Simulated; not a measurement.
Runs of the program on ZrCl. The structure is trigonal, space group R-3m (No. 166). The conventional cell has a = 3.410 Å, b = 3.410 Å, c = 26.660 Å, α = 90.00°, β = 90.00°, γ = 120.00°. Zr (site symmetry 3m) has 3 Zr at 2.87 Å and 3 Cl at 3.11 Å as nearest neighbours. Cl (site symmetry 3m) has 3 Cl at 2.80 Å and 3 Zr at 3.11 Å as nearest neighbours.

```tsv
share of exact exchange	gap on the mesh (eV)	pressure (GPa)	largest force (eV/Å)
0.15	none	-0.6	5.81
0.4	none	(c)	6.31
0.1	none	-0.3	5.70
0.25	none	-1.1	6.02
0.5	none	-2.3	6.48
0.3	none	-1.3	6.12
0.05	none	(b)	5.58
0.2	none	(a)	5.92
```

Alike in all rows: task single point; level HSE06 form with a typed share of exact exchange; potentials or basis built-in PAW; no spin polarisation; cell as given; k mesh 5 × 5 × 5; cutoff (eV) 420; smearing fermi-dirac 0.05 eV; the mesh is coarse, so values aren't converged.

**Question.** Estimate the missing entries.

**Answer.** (a) -0.8; (b) 0.0; (c) -1.8.

Caveats: all runs use coarse meshes; the PAW data sets come from PBE, with cores solved anew for the run's functional, which leaves a small shift of forces and pressure; forces of over 1 eV/Å show positions far from the minimum, so gaps and moduli don't describe the material at rest; the thresholds are loose for stress.

A k mesh can miss the band edges, and the runs leave out spin-orbit coupling on Zr.

A gap of «none» marks a metal or a gap under the smearing width.

Timing: 8 timed runs behind this (inputs of 4 atoms) took 44 to 53 s of wall time each (median 49 s), on 2 threads of Arm Neoverse V2. Launch command: `dft run input.yaml --threads 2 --pin off --max-ram 5632MiB --backend cpu --events-out ev --progress --plain --runs-dir out`. The hosts were shared, so the times are rough. The program was a development build.
